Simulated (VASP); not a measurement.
# MgCl2 (Chloromagnesite) under changes of volume

One of the cells (22.324 Å³/atom); the others are scaled copies at fixed shape and fractional positions:

```
CELL_PARAMETERS angstrom
1.80991 1.04495 5.90183
-1.80991 1.04495 5.90183
0.00000 -2.08990 5.90183
ATOMIC_POSITIONS crystal
Cl 0.75000 0.75000 0.75000
Cl 0.25000 0.25000 0.25000
Mg 0.00000 0.00000 0.00000
```

| Property | Result |
| --- | --- |
| Program | VASP 6.6.1 |
| Functional | PBE |
| Potentials or basis | VASP PAW PBE potentials, release 64 (Cl, Mg) |
| Cutoff | 520 eV |
| k mesh | 9 × 9 × 9 |
| Occupations | fermi-dirac, width 0.05 eV |
| Spin | no spin polarisation |

```tsv
volume (Å³/atom)	energy over the lowest point (meV/atom)	pressure (GPa)	gap on the mesh (eV)	largest force (eV/Å)
20.573	?	?	?	?
21.011	4.06	2.0	5.62	0.431
21.448	0.00	0.9	5.50	0.536
22.324	0.16	-1.0	5.28	0.723
22.762	3.83	-1.8	5.17	0.806
23.199	9.57	-2.5	5.07	0.883
```

Problem. What does the run at 20.573 Å³/atom give?

Solution. Energy over the lowest point 11.30 meV/atom; pressure 3.2 GPa; gap on the mesh 5.75 eV; largest force 0.318 eV/Å.

Worked out: A Birch-Murnaghan fit of order 3 (a polynomial in V^(-2/3)) to the other rows has its minimum at 21.86 Å³/atom with B0 = V·E''(V) = 47 GPa and B' = 4.4 at fixed shape and positions, which overstates the stiffness. It gives 11.31 meV/atom at 20.573 Å³/atom, against the run's 11.30, and -dE/dV = 3.3 GPa, against 3.2. A straight line through the other rows of the gap, of slope -5.55 eV per unit of ln V (its deformation potential), extrapolates to 5.73 eV, against the run's 5.75.

Energies are extrapolated to zero smearing.

Caveats: an odd mesh through Γ misses points on the zone boundary, where band edges often lie; the cell's inner coordinates are idealised or old, which leaves forces on the atoms.

Time and hardware: 6 timed runs behind this (PBE equation of state; inputs of 3 atoms) took 3.3 to 4 min of wall time each (median 3.7 min), on one MPI rank of Intel Xeon Platinum 8488C (Sapphire Rapids). Launch command: `mpirun -np 1 vasp_std > vasp.out`. The hosts were shared, so the times are rough.
